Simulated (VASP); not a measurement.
# CdInS2 (P-3m1) in VASP: reference runs

Reference runs on CdInS2: the cell as given and a disturbed copy, and energy against volume gives the equilibrium volume and stiffness.

Program: VASP 6.6.1. These are calculated values, not measurements. Logs are shortened: lines on timing, memory, paths and dates and some standing lists are left out, and cuts for length are marked.

## Step 1: The structure

It takes space group P-3m1 (No. 164, trigonal). The conventional cell has a = 3.869 Å, b = 3.869 Å, c = 6.811 Å, α = 90.00°, β = 90.00°, γ = 120.00°. Around In (site symmetry -3m) lie 6 S at 2.83 Å. Around Cd (site symmetry -3m) lie 6 S at 2.79 Å. S (site symmetry 3m) is surrounded by 3 Cd at 2.79 Å and 3 In at 2.83 Å.

The cell comes from a database or a generator and needn't be the stable form of this composition.

## Step 2: Single point, PBE

INCAR reads:

```
SYSTEM = CdInS2
  PREC = Accurate
  ENCUT = 520
  EDIFF = 1E-7
  ISMEAR = -1
  SIGMA = 0.05
  LREAL = .FALSE.
  LASPH = .TRUE.
  NELM = 100
  ALGO = Normal
  ISIF = 2
  LWAVE = .FALSE.
  LCHARG = .FALSE.
  GGA = PE
  NBANDS = 26
```

KPOINTS reads:

```
regular mesh
0
G
  8 8 4
  0 0 0
```

POSCAR reads:

```
CdInS2
1.0
    3.8694961422      0.0000000000      0.0000000000
   -1.9347480711      3.3510819590      0.0000000000
    0.0000000000      0.0000000000      6.8105290000
In Cd S
1 1 2
Direct
    0.0000000000      0.0000000000      0.5000000000
    0.0000000000      0.0000000000      0.0000000000
    0.3333333333      0.6666666667      0.2449510000
    0.6666666667      0.3333333333      0.7550490000
```

Potentials or basis: VASP PAW PBE potentials, release 64 (In_d, Cd, S).

On the command line:

```console
$ cat potpaw_PBE.64/In_d/POTCAR potpaw_PBE.64/Cd/POTCAR potpaw_PBE.64/S/POTCAR > POTCAR
$ mpirun -np 1 vasp_std > vasp.out
```

OUTCAR:

```text
SYSTEM = CdInS2
   PREC = Accurate
   ENCUT = 520
   EDIFF = 1E-7
   ISMEAR = -1
   LREAL = .FALSE.
   LASPH = .TRUE.
   NELM = 100
   ISIF = 2
   GGA = PE

 ion  position               nearest neighbor table
   1  0.000  0.000  0.500-   3 2.83   4 2.83   4 2.83   3 2.83   4 2.83   3 2.83   2 3.41   2 3.41

   2  0.000  0.000  0.000-   3 2.79   4 2.79   4 2.79   3 2.79   4 2.79   3 2.79   1 3.41   1 3.41

   3  0.333  0.667  0.245-   2 2.79   2 2.79   2 2.79   1 2.83   1 2.83   1 2.83
   4  0.667  0.333  0.755-   2 2.79   2 2.79   2 2.79   1 2.83   1 2.83   1 2.83

  LATTYP: Found a hexagonal cell.
 ALAT       =     3.8694961422
 C/A-ratio  =     1.7600557669

  Lattice vectors:

 A1 = (   3.8694961422,   0.0000000000,   0.0000000000)
 A2 = (  -1.9347480711,   3.3510819590,   0.0000000000)
 A3 = (   0.0000000000,   0.0000000000,   6.8105290000)

Analysis of symmetry for initial positions (statically):
=====================================================================
 Subroutine PRICEL returns:
 Original cell was already a primitive cell.

 Routine SETGRP: Setting up the symmetry group for a
 hexagonal supercell.

 Subroutine GETGRP returns: Found 12 space group operations
 (whereof 12 operations were pure point group operations)
 out of a pool of 24 trial point group operations.

The static configuration has the point symmetry D_3d.

Analysis of symmetry for dynamics (positions and initial velocities):
=====================================================================
 Subroutine PRICEL returns:
 Original cell was already a primitive cell.

 Routine SETGRP: Setting up the symmetry group for a
 hexagonal supercell.

 Subroutine GETGRP returns: Found 12 space group operations
 (whereof 12 operations were pure point group operations)
 out of a pool of 24 trial point group operations.

The dynamic configuration has the point symmetry D_3d.

 Subroutine INISYM returns: Found 12 space group operations
 (whereof 12 operations are pure point group operations),
 and found     1 'primitive' translations

----------------------------------------------------------------------------------------

                                     Primitive cell

  volume of cell :      88.3121

[... 82 lines left out ...]
 SYSTEM =  CdInS2
   PREC   = accura    normal or accurate (medium, high low for compatibility)
   ISTART =      0    job   : 0-new  1-cont  2-samecut
   ICHARG =      2    charge: 1-file 2-atom 10-const
   ISPIN  =      1    spin polarized calculation?
   LNONCOLLINEAR =      F non collinear calculations
   LSORBIT =      F    spin-orbit coupling
   LASPH  =      T    aspherical Exc in radial PAW
   ENCUT  =  520.0 eV  38.22 Ry    6.18 a.u.   7.19  7.19 12.66*2*pi/ulx,y,z
   NELM   =    100;   NELMIN=  2; NELMDL= -5     # of ELM steps
   EDIFF  = 0.1E-06   stopping-criterion for ELM
   LREAL  =      F    real-space projection
   EDIFFG = 0.1E-05   stopping-criterion for IOM
   NSW    =      0    number of steps for IOM
   IBRION =     -1    ionic relax: 0-MD 1-quasi-New 2-CG
   NFREE  =      0    steps in history (QN), initial steepest desc. (CG)
   ISIF   =      2    stress and relaxation
   ISYM   =      2    0-nonsym 1-usesym 2-fastsym
   POTIM  = 0.5000    time-step for ionic-motion
   TEBEG  =    0.0;   TEEND  =   0.0 temperature during run
   PSTRESS=    0.0 pullay stress
   NELECT =      37.0000    total number of electrons
   NUPDOWN=      -1.0000    fix difference up-down
   EMIN   =  10.00;   EMAX   =-10.00  energy-range for DOS
   EFERMI =   0.00;   METHOD = LEGACY
   ISMEAR =    -1;   SIGMA  =   0.05  broadening in eV -4-tet -1-fermi 0-gaus
   EFERMI_NEDOS =   21; number of points for ismear=-14 and -15
   IALGO  =     38    algorithm
   IMIX   =      4    mixing-type and parameters
     AMIX     =   0.40;   BMIX     =  1.00
     AMIX_MAG =   1.60;   BMIX_MAG =  1.00
  volume/ion in A,a.u.               =      22.08       148.99
  Fermi-wavevector in a.u.,A,eV,Ry     =   1.224998  2.314910 20.417169  1.500620
  Thomas-Fermi vector in A             =   2.360052
   LORBIT       =      0    0 simple, 1 ext, 2 COOP (PROOUT), +10 PAW based schemes
   GGA     = PE    functional components
   LHFCALC =     F    Hartree Fock is set to
   AEXX    =    0.0000 exact exchange contribution
   IVDW    =     0    specifies the selected vdW correction
   LEPSILON=     F    determine dielectric tensor
   LRPA    =     F    only Hartree local field effects (RPA)
 non-spin polarized calculation
  energy-cutoff  :      520.00
  volume of cell :       88.31
 maximum number of plane-waves:      2398
 NGX is ok and might be reduce to    30
   NGX = 15   NGY = 15   NGZ = 25

 number of electron      37.0000009 magnetization

 Free energy of the ion-electron system (eV)
  ---------------------------------------------------
  ext. energy  EPLUGINS =         0.00000000
  ---------------------------------------------------
  free energy    TOTEN  =       -13.09507257 eV

  energy without entropy =      -13.08725019  energy(sigma->0) =      -13.09116138

 E-fermi :   5.2870     XC(G=0): -10.0690

 val. band max:        5.2069648251   @ k =   0.5000   0.0000   0.0000
 cond. band min:       5.3412228134   @ k =   0.2500   0.1250   0.2500
 fundamental gap:      0.1342579883
 Fermi energy:         5.2870034841

 k-point     1 :       0.0000    0.0000    0.0000
  band No.  band energies     occupation
      1      -9.4364      2.00000
      2      -9.4314      2.00000
      3      -9.4314      2.00000
      4      -9.3643      2.00000
      5      -9.3643      2.00000
      6      -8.6950      2.00000
[... 685 lines left out ...]
     25      11.6918      0.00000
     26      11.7880      0.00000

 [... further k-points ...]
[... 5 lines left out ...]
  --------------------------------------------------------------------------------------
  -------------------------------------------------------------------------------------
  Total        0.0001402      0.0001402      0.0856383      0.0000000      0.0000000      0.0000000
  in kB        0.0025434      0.0025434      1.5536674      0.0000000      0.0000000      0.0000000
  external PRESSURE =       0.5195847 kB  Pullay stress =       0.0000000 kB

 VOLUME and BASIS-vectors are now :
 -----------------------------------------------------------------------------
  energy-cutoff  :      520.00
  volume of cell :       88.31
      direct lattice vectors                 reciprocal lattice vectors
     3.869496142  0.000000000  0.000000000     0.258431580  0.149205542  0.000000000
    -1.934748071  3.351081959  0.000000000     0.000000000  0.298411084  0.000000000
     0.000000000  0.000000000  6.810529000     0.000000000  0.000000000  0.146831472

 POSITION                                       TOTAL-FORCE (eV/Angst)
 -----------------------------------------------------------------------------------
      0.00000      0.00000      3.40526         0.000000      0.000000      0.000000
      0.00000      0.00000      0.00000         0.000000      0.000000      0.000000
     -0.00000      2.23405      1.66825         0.000000      0.000000     -0.024971
      1.93475      1.11703      5.14228        -0.000000      0.000000      0.024971
 -----------------------------------------------------------------------------------
    total drift:                                0.000000     -0.000000      0.000000

  FREE ENERGIE OF THE ION-ELECTRON SYSTEM (eV)
  ---------------------------------------------------
  free  energy   TOTEN  =       -13.0950725673 eV

  energy  without entropy=      -13.0872501911  energy(sigma->0) =      -13.09116138
```

stdout:

```text
POSCAR found type information on POSCAR InCdS
 POSCAR found :  3 types and       4 ions
 scaLAPACK will be used
 LDA part: xc-table for (Slater+PW92), standard interpolation
 POSCAR, INCAR and KPOINTS ok, starting setup
 FFT: planning ... GRIDC
 FFT: planning ... GRID_SOFT
 FFT: planning ... GRID
 WAVECAR not read
 entering main loop
```

Wall time 95 s (1 thread of Intel Xeon Platinum 8488C (Sapphire Rapids), shared host); peak memory 0.25 GiB.

Results:

```yaml
Free_energy: -13.0951 eV
Pressure: 0.1 GPa
Largest_force: 0.025 eV/Å
Band_gap_on_the_k_mesh: none (metal or under the smearing width)
```

Forces on the atoms (eV/Å):
```
In   0.000  0.000  0.000
Cd   0.000  0.000  0.000
S    0.000  0.000 -0.025
S    0.000  0.000  0.025
```

(Part 1 of 2 ends here.)
